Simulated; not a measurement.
The calculation used DFT PBE, scalar-relativistic, plane waves, PAW. All cells share a 420 eV cutoff and Γ-centred k meshes spaced at most about 0.3 Å⁻¹ (about 0.25 or finer for metals, 2π included). No spin polarisation in the final relaxations.

These are static total energies at zero pressure.

Two relaxed structures of SiRu₂:

A.

```cif
data_structure
_symmetry_space_group_name_H-M 'F-43m'
_symmetry_Int_Tables_number 216
_cell_length_a 5.7399
_cell_length_b 5.7399
_cell_length_c 5.7399
_cell_angle_alpha 90.000
_cell_angle_beta 90.000
_cell_angle_gamma 90.000
_cell_volume 189.11
loop_
_atom_site_label
_atom_site_type_symbol
_atom_site_symmetry_multiplicity
_atom_site_Wyckoff_symbol
_atom_site_fract_x
_atom_site_fract_y
_atom_site_fract_z
_atom_site_occupancy
Si1 Si 4 a 0.00000 0.00000 0.00000 1
Ru1 Ru 4 c 0.25000 0.25000 0.25000 1
Ru2 Ru 4 b 0.50000 0.00000 0.00000 1
```

B.

```cif
data_structure
_symmetry_space_group_name_H-M 'P-6m2'
_symmetry_Int_Tables_number 187
_cell_length_a 2.8294
_cell_length_b 2.8294
_cell_length_c 6.1074
_cell_angle_alpha 90.000
_cell_angle_beta 90.000
_cell_angle_gamma 120.000
_cell_volume 42.34
loop_
_atom_site_label
_atom_site_type_symbol
_atom_site_symmetry_multiplicity
_atom_site_Wyckoff_symbol
_atom_site_fract_x
_atom_site_fract_y
_atom_site_fract_z
_atom_site_occupancy
Si1 Si 1 f 0.66667 0.33333 0.50000 1
Ru1 Ru 2 h 0.33333 0.66667 0.20927 1
```

Question: Which is lower in energy, and by how much?

Answer: B is lower, by 39 meV/atom. A has space group F-43m (No. 216), 15.8 Å³/atom and no gap on its mesh; B has space group P-6m2 (No. 187), 14.1 Å³/atom and no gap. Counting Si atoms around Ru (those within 1.25 times the shortest such distance or 1.15 times the sum of covalent radii; a slash parts the counts of unlike sites), A has Ru 4/6 and B has Ru 3. The denser one is the lower, and pressure would at first widen the difference. In A, Si has 4 Ru at 2.49 Å and 6 Ru at 2.87 Å; Ru on its first site has 4 Ru at 2.49 Å and 4 Si at 2.49 Å; Ru on its second site is surrounded by 4 Ru at 2.49 Å and 6 Si at 2.87 Å. In B, Si is surrounded by 6 Ru at 2.41 Å and 6 Si at 2.83 Å; Ru has 3 Si at 2.41 Å, 1 Ru at 2.56 Å and 6 Ru at 2.83 Å. Both come from invented guesses. A third cell relaxed alike, in Pnma (a Materials Project cell), lies 0.37 eV/atom below the lower of the two.

With atoms moved at random, F-43m came back. Other cells relaxed within their symmetry can be saddle points.

Timing: 3 of the runs behind this (PBE cell relaxation; inputs of 3 to 12 atoms) took 45 s to 8.3 min of wall time each, on one thread of Intel Xeon Platinum 8488C (Sapphire Rapids). Launch command: `dft run input.yaml --threads 1 --pin off --max-ram 2560MiB --backend cpu --events-out ev --progress --plain --runs-dir out`. The hosts were shared, so the times are rough. The program was a development build.
